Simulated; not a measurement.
**Gradients around a point defect in PbSe with iodine replacing Se**

Defect: iodine replacing Se, cell charge +1, 54 atoms; a supercell of PbSe (rock salt type, Fm-3m) built from an entry of the Crystallography Open Database (COD), with all atoms left at the host's positions.

Space group Fm-3m (No. 225); a = 18.3639 Å.

```
site  Wyckoff  site symmetry       x       y       z
 Pb1      32f            .3m  0.3333  0.8333  0.8333
 Pb2      24e           4m.m  0.5000  0.0000  0.8333
 Pb6      48h           m.m2  0.8333  0.1667  0.0000
Pb27       4a           m-3m  0.0000  0.5000  0.5000
   I       4b           m-3m  0.5000  0.0000  0.0000
Se29      48i           m.m2  0.6667  0.1667  0.0000
Se32      32f            .3m  0.8333  0.1667  0.1667
Se42      24e           4m.m  0.0000  0.5000  0.3333
```

One atom of each set is listed; the run and its k-mesh use a cell of 54 atoms with edges of 12.99, 12.99, 12.99 Å.

Method: Kohn–Sham DFT, PBE, plane waves and PAW, scalar-relativistic, 420 eV cutoff, Γ-centred 2×2×2 k-points, Fermi–Dirac smearing 0.01 eV, cell charge +1.

C_Q = eQV_zz/h, which is 24.18 MHz for Q = 1 b and V_zz = 10²¹ V/m²; η = (V_xx − V_yy)/V_zz.

Moments used: Q(127I) = -688.2 mb. A dash for C_Q marks nuclei without such a moment.

Q: What gradients do the nuclei at and around the defect feel?

A: The run is not spin-polarised.

```json
{"site": "I", "atoms alike": "1", "distance (Å)": "0.00", "V_zz (10²¹ V/m²)": "0.00", "η": "–", "C_Q (MHz)": "0"}
{"site": "Pb2", "atoms alike": "6", "distance (Å)": "3.06", "V_zz (10²¹ V/m²)": "8.06", "η": "0.00", "C_Q (MHz)": "–"}
{"site": "Se29", "atoms alike": "12", "distance (Å)": "4.33", "V_zz (10²¹ V/m²)": "1.32", "η": "0.93", "C_Q (MHz)": "–"}
{"site": "Pb1", "atoms alike": "8", "distance (Å)": "5.30", "V_zz (10²¹ V/m²)": "-0.020", "η": "0.00", "C_Q (MHz)": "–"}
{"site": "Se42", "atoms alike": "6", "distance (Å)": "6.12", "V_zz (10²¹ V/m²)": "1.69", "η": "0.00", "C_Q (MHz)": "–"}
{"site": "Pb6", "atoms alike": "12", "distance (Å)": "6.84", "V_zz (10²¹ V/m²)": "-1.64", "η": "0.04", "C_Q (MHz)": "–"}
{"site": "Se32", "atoms alike": "8", "distance (Å)": "7.50", "V_zz (10²¹ V/m²)": "<0.005", "η": "–", "C_Q (MHz)": "–"}
{"site": "Pb27", "atoms alike": "1", "distance (Å)": "9.18", "V_zz (10²¹ V/m²)": "0.00", "η": "–", "C_Q (MHz)": "–"}
```

In the pure host every site is cubic and has no gradient, so all of these come from the defect and its images; values under about 0.05 can also be numerical noise.

The impurity has 6 Pb at 3.06 Å.

The defect repeats with the cell of 54 atoms, so it feels its images. Pb6, Se32 and Pb27 lie about as near to a second image as to the first, so V_zz and η there (zeros too) aren't those beside a lone defect. A uniform background compensates the cell's charge. Spin–orbit coupling is left out, which by the program's warning shifts gradients at and beside heavy atoms such as Pb by some per cent, and by up to a factor of two. With a gap of 0.3 eV on this mesh, small gradients can still move by 0.1 × 10²¹ V/m² or more as the k-mesh gets denser. The neighbours have not yet relaxed around the defect (largest force 1.3 eV/Å), and relaxing can change the values around it severalfold. Where η is near 1 the sign of V_zz means little.

Run time: a run of the calculation behind this (54 atoms in its input) took 3.6 min on 4 threads of Arm Neoverse N1, with a peak memory of 7.6 GiB. The command was `dft run input.yaml --threads 4 --pin off --max-ram 10240MiB --backend cpu --events-out ev --progress --plain --runs-dir out`. The machine was shared, so the time is rough. The program was a development build.
